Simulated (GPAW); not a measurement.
Runs of GPAW 26.7.0 on TlBr. It takes space group Pm-3m (No. 221, cubic). The conventional cell has a = 3.980 Å, b = 3.980 Å, c = 3.980 Å, α = 90.00°, β = 90.00°, γ = 90.00°. Around Tl (site symmetry m-3m) lie 8 Br at 3.45 Å. Around Br (site symmetry m-3m) lie 8 Tl at 3.45 Å. 

```csv
task,level,potentials or basis,spin,k mesh,cutoff (eV),smearing,maxiter,convergence,band path,band points,response ecut,gap on the mesh (eV),pressure (GPa)
single point,LDA,"the program's PAW data sets (release 1.2.1) made for this functional, pw",off,6 × 6 × 6,450,fermi-dirac 0.05 eV,120,default,-,-,-,1.63,(a)
single point,PBEsol,"PAW data sets generated in the run's folder for this functional, pw",off,7 × 7 × 7,600,fermi-dirac 0.05 eV,150,-,-,-,-,2.15,-1.3
band structure,PBEsol,"PAW data sets generated in the run's folder for this functional, pw",off,7 × 7 × 7,600,fermi-dirac 0.05 eV,150,-,"GXMGRX,MR",80,-,-,-1.3
dielectric tensor,LDA,"the program's PAW data sets (release 1.2.1) made for this functional, pw",off,6 × 6 × 6,450,fermi-dirac 0.001 eV,150,-,-,-,80 eV,1.63,-
band structure,PBEsol,"PAW data sets generated in the run's folder for this functional, pw","SOC, no magnetisation",7 × 7 × 7,600,fermi-dirac 0.05 eV,150,-,"GXMGRX,MR",80,-,-,-1.3
```

Alike in all rows: cell as given.

Task: Fill in the values left out.

Result: (a) -3.6.

Caveats: spin-orbit coupling is left out, which as a rule narrows the gap of such compounds by several tenths of an eV (some runs); an odd mesh through Γ misses points on the zone boundary, where band edges often lie (some runs); the cutoff is short for stress and forces, so pressures can be off by a GPa or more (some runs); spin-orbit coupling is left out, which moves the levels of the heavy elements (some runs); the long-wavelength limit can be off by a per cent or two (some runs); spin-orbit coupling was added after a scalar SCF, so levels and gaps hold it while energy, forces, pressure and moments don't (some runs); this program's spin-orbit splittings come out too wide for heavy elements (some runs).

A k mesh can miss the band edges, and rows without SOC leave out spin-orbit coupling on Br, Tl.

Runs at the PBE level aren't shown here.

Timing: 5 timed runs behind this (inputs of 2 atoms) took 7.4 s to 3.9 min of wall time each (median 64 s), on one thread of Arm Neoverse V1. For example: LDA single point, 7.4 s; PBEsol single point, 19 s; PBEsol band structure (2 runs), 64 to 65 s each. Each time covers all that its run computed. The hosts were shared with other jobs.
